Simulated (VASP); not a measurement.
PrSb:

```
CELL_PARAMETERS angstrom
0.00000 3.18050 3.18050
3.18050 0.00000 3.18050
3.18050 3.18050 0.00000
ATOMIC_POSITIONS crystal
Sb 0.50000 0.50000 0.50000
Pr 0.00000 0.00000 0.00000
```

Base run:

| Quantity | Value |
| --- | --- |
| Program | VASP 6.6.1 |
| Functional | PBE |
| Potentials or basis | VASP PAW PBE potentials, release 64 (Sb, Pr) |
| Cutoff | 520 eV |
| k mesh | 7 × 7 × 7 |
| Occupations | gaussian, width 0.1 eV |
| Spin | collinear spin, typed start |
| Starting moments | [0.0, 2.0] μB |
| Hubbard terms | Pr f U = 4.6 eV |

Its results: pressure 3.9 GPa; site moments Sb +0.05; Pr -2.19 μB.

Task: The run is repeated on the same cell with these changes: moments at the start from [0.0, 2.0] to [0.0, 3.54]; fixed moment from none to 3.54 μB. What comes out?

Result: Pressure 6.0 GPa; site moments Sb +0.21; Pr +2.54 μB.

Caveats: the magnetic or orbital state may not be the lowest; the total moment is fixed, so each spin has its own Fermi level (some runs).

Cost: of two timed runs behind this (PBE+U single point; inputs of 2 atoms), the shorter took 2.1 min of wall time and the longer 2.5 min, on one MPI rank of Intel Xeon Platinum 8488C (Sapphire Rapids). Launch command: `mpirun -np 1 vasp_std > vasp.out`. The hosts were shared, so the times are rough.
